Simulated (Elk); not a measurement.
# GdMg: near-edge spectrum at the Mg K edge

```
Gd Mg
1.0
     3.82400    0.00000    0.00000
     0.00000    3.82400    0.00000
     0.00000    0.00000    3.82400
Gd Mg
1 1
Direct
  0.00000 0.00000 0.00000
  0.50000 0.50000 0.50000
```

Atoms are numbered in the order listed.

The cell is COD entry 1522527, as deposited and not checked against the literature; nothing was relaxed.

Semilocal functionals without a Hubbard term describe localised f shells poorly; where the shell is localised, the real material differs.

Runs of this kind can end on a higher state of the open shell or of the magnetic order, so this needn't be the ground state of the method.

No spin–orbit coupling, which matters for the heavy atoms here.

Level of theory: DFT, PBE, all-electron APW+lo, Dirac cores, scalar-relativistic bands (Elk 11.2.3 with local patches).

The runs use a Γ-centred 8×8×8 k mesh, Fermi–Dirac smearing of 0.272 eV, R·Kmax = 8 on the mean sphere radius, lmax = 10, spin-polarised from start moments Gd1 up, ending with a cell moment of 7.27 μB; Elk's stock basis has no local orbital for empty d or f shells, so empty levels can lie too high; no run of a second program bears this one out, and levels, gaps and moments can depend on Elk's basis and start.

The Mg 1s shell is put among the bands by a local orbital, and Im ε is summed over dipole transitions between independent particles: no core hole and no many-body shifts, Lorentzian width 0.27 eV, then smoothed by a Gaussian of σ = 0.45 eV. The mean is that of the xx, yy and zz components. Energies count from the threshold (the core level to the lowest empty state), 1255 eV on the Kohn–Sham scale; measured edges lie higher. Heights depend on the basis, and the smearing of the occupations adds weight just under the threshold. Peak positions grow less certain, by 1 to 2 eV, past some 12 eV over an onset, and fine ripples come from the finite k mesh.

Intensity scaled to 100 at the maximum of the mean:

```csv
E − threshold (eV),mean
-1.5,5
-0.5,17
0.4,33
1.4,39
2.3,40
3.3,27
4.2,27
5.2,41
6.1,54
7.1,64
8.1,81
9.0,85
10.0,93
10.9,99
11.9,95
12.8,90
13.8,70
14.7,57
15.7,43
16.6,35
17.6,44
```

(1) List the distinct peaks of the mean spectrum (prominence of 5 units or more within this range), on the full energy grid.

Results:

(1) 2.0 eV (42), 10.6 eV (100).

Run time: the Elk run behind this (2 atoms in its input) needed 10 min of wall time on one thread (processor not recorded).
